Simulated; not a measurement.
**MgRh: energy and pressure over a range of volumes**

One table from this session's results is given with a row withheld; the runs are named, their logs left out.

Computed with an electronic-structure code (DFT PBE, scalar-relativistic, unless a step's input says otherwise).

## The system as given

It takes space group Pm-3m (No. 221, cubic). The conventional cell has a = 3.099 Å, b = 3.099 Å, c = 3.099 Å, α = 90.00°, β = 90.00°, γ = 90.00°. Around Mg (site symmetry m-3m) lie 8 Rh at 2.68 Å. Rh (site symmetry m-3m) is surrounded by 8 Mg at 2.68 Å.

Coordinates:

```
CELL_PARAMETERS angstrom
3.09920 0.00000 0.00000
0.00000 3.09920 0.00000
0.00000 0.00000 3.09920
ATOMIC_POSITIONS crystal
Mg 0.00000 0.00000 0.00000
Rh 0.50000 0.50000 0.50000
```

The cell is a deposited one (Crystallography Open Database entry 1539836); the temperature and pressure of the measurement aren't taken into account, and nothing was relaxed.

Atoms are numbered in the order of the input: Mg1, Rh2.

The first run:

input.yaml reads:

```yaml
crystal:
  lattice:
    - [3.0573137843, 0.0, 0.0]
    - [0.0, 3.0573137843, 0.0]
    - [0.0, 0.0, 3.0573137843]
  atoms:
    - { symbol: Mg, position: [0.0, 0.0, 0.0] }
    - { symbol: Rh, position: [0.5, 0.5, 0.5] }
kpoints:
  mp_grid: { grid: [13, 13, 13] }
scf:
  occupations: { method: fermi_dirac, width: 0.05 }
hamiltonian:
  xc: pbe
  pseudopotentials: { kind: all_electron, lapw: { basis_error: 0.00025 } }
output:
  forces: true
  stress: true
  eigenvalues: true
```

Among the steps run: Volume × 0.96, LAPW; Volume × 0.96, PAW; Volume × 0.96, crystal datasets; Volume × 0.98, LAPW; Volume × 0.98, PAW; Volume × 1.02, LAPW; Volume × 1.02, PAW; Volume × 1.04, LAPW; Volume × 1.04, PAW; Volume × 1.04, crystal datasets.

One table of the session follows, with a row left open; its other results are not shown here.

It belongs to the step «The equation of state». 

```
          method  volume (Å³/atom)  pressure (GPa)
            LAPW            14.289            8.39
            LAPW            14.586               ?
            LAPW            14.884            2.70
            LAPW            15.182            0.28
            LAPW            15.479           -1.90
             PAW            14.289            8.42
             PAW            14.586            5.42
             PAW            14.884            2.73
             PAW            15.182            0.31
             PAW            15.479           -1.87
crystal datasets            14.289            8.39
crystal datasets            14.884            2.70
crystal datasets            15.479           -1.90
```

**Question.** Estimate the row for LAPW, 14.586.

The run gave: pressure (GPa): 5.39. In the column «pressure (GPa)» it lies between PAW, 14.884 (2.73) and PAW, 14.586 (5.42).

Caveats from the session: Warnings in the runs' records: gradients without spin orbit, crystal datasets made.

Run times: 13 timed runs behind this (inputs of 2 atoms) needed 2.9 to 25 s of wall time each (median 12 s), on one thread (processor not recorded). The program was a development build.
